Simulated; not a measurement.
A relaxation computed with an electronic-structure code, from input to last step.

```yaml
crystal:
  lattice:
    - [3.6113038996, 0.0, 0.0]
    - [0.0, 3.6113038996, 0.0]
    - [0.0, 0.0, 8.0127219758]
  atoms:
    - { symbol: Zr, position: [0.0, 0.5, 0.2761104862] }
    - { symbol: Zr, position: [0.5, 0.0, 0.7238895138] }
    - { symbol: Ge, position: [0.0, 0.0, 0.0] }
    - { symbol: Ge, position: [0.5, 0.5, 0.0] }
    - { symbol: S, position: [0.0, 0.5, 0.6208667555] }
    - { symbol: S, position: [0.5, 0.0, 0.3791332445] }
basis:
  ecutwfc: 420
kpoints:
  mp_grid: { grid: [10, 10, 6] }
hamiltonian:
  xc: pbe
scf:
  occupations: { method: gaussian, width: 0.1 }
output:
  forces: true
  stress: true
  eigenvalues: true
relax:
  adjacent_minimum: "off"
  f_tol: 0.01
  max_steps: 30
  cell: { stress_tol: 0.1, fix: [volume] }
```

```bash
dft run input.yaml --threads 2 --pin off --max-ram 5120MiB --backend cpu --events-out ev --progress --plain --runs-dir out
```

Method: DFT PBE, scalar-relativistic, plane waves, PAW.

The volume is held at 0.97 times that of the relaxed cell.

Of 4 frames 3 are shown, positions in Å and forces in eV/Å; the SCF threshold varies from step to step. Steps run on the plane waves of an earlier cell, with a Pulay correction in the pressure. The basis is chosen afresh for the last frame, the zero of the energies, and at times for earlier ones too; energy and pressure step there, also at an unchanged geometry. The mark taken_back stands on steps that the optimiser undid.

```xyz
6
Lattice="3.6113 0.0000 0.0000 0.0000 3.6113 0.0000 0.0000 0.0000 8.0127" Properties=species:S:1:pos:R:3:forces:R:3 pbc="T T T" step=1 free_energy_over_end_meV_per_atom=0.03 pressure_GPa=3.86
Zr    0.0000    1.8057    2.2124    0.0000    0.0000    0.0348
Zr    1.8057    0.0000    5.8003    0.0000    0.0000   -0.0348
Ge    0.0000    0.0000    0.0000    0.0000    0.0000    0.0000
Ge    1.8057    1.8057    0.0000    0.0000    0.0000    0.0000
S     0.0000    1.8057    4.9748    0.0000    0.0000   -0.0224
S     1.8057    0.0000    3.0379    0.0000    0.0000    0.0224
6
Lattice="3.6106 0.0000 0.0000 0.0000 3.6106 0.0000 0.0000 0.0000 8.0160" Properties=species:S:1:pos:R:3:forces:R:3 pbc="T T T" step=2 free_energy_over_end_meV_per_atom=0.06 pressure_GPa=3.82 taken_back
Zr    0.0000    1.8053    2.2195    0.0000    0.0000   -0.0438
Zr    1.8053    0.0000    5.7965    0.0000    0.0000    0.0438
Ge    0.0000    0.0000    0.0000    0.0000    0.0000    0.0000
Ge    1.8053    1.8053    0.0000    0.0000    0.0000    0.0000
S     0.0000    1.8053    4.9698    0.0000    0.0000    0.0339
S     1.8053    0.0000    3.0462    0.0000    0.0000   -0.0339
6
Lattice="3.6117 0.0000 0.0000 0.0000 3.6117 0.0000 0.0000 0.0000 8.0109" Properties=species:S:1:pos:R:3:forces:R:3 pbc="T T T" step=4 free_energy_over_end_meV_per_atom=0.00 pressure_GPa=3.84
Zr    0.0000    1.8059    2.2150    0.0000    0.0000   -0.0027
Zr    1.8059    0.0000    5.7958    0.0000    0.0000    0.0027
Ge    0.0000    0.0000    0.0000    0.0000    0.0000    0.0000
Ge    1.8059    1.8059    0.0000    0.0000    0.0000    0.0000
S     0.0000    1.8059    4.9712    0.0000    0.0000   -0.0034
S     1.8059    0.0000    3.0396    0.0000    0.0000    0.0034
```

It took 35 s on 2 threads of Arm Neoverse V2, with other jobs on the host, peak memory 0.58 GiB.